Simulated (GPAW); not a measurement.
Crystal: NbC (Niobocarbide).

```
Nb C
1.0
     0.00000    2.23455    2.23455
     2.23455    0.00000    2.23455
     2.23455    2.23455    0.00000
Nb C
1 1
Cartesian
  0.0000 0.0000 0.0000
  2.2346 2.2346 2.2346
```

Base run:

* Program: GPAW 26.7.0
* Functional: RPBE
* Potentials or basis: the program's PAW data sets (release 1.2.1) made for this functional
* Cutoff: 800 eV
* Basis: pw
* k mesh: 10 × 10 × 10
* Occupations: fermi-dirac, width 0.05 eV
* Spin: no spin polarisation

Its results: pressure 5.9 GPa.

Problem. The run is repeated on the same cell with these changes: functional from RPBE to LDA. What comes out?

Solution. Pressure -11.4 GPa.

LDA binds more tightly than RPBE, so the same cell stands under less pressure.

Wall times with 2 atoms in the input: LDA band structure, 47 s; RPBE band structure, 49 s. They ran on one thread of Arm Neoverse V1. This isn't a like-for-like benchmark. The hosts were shared with other jobs.
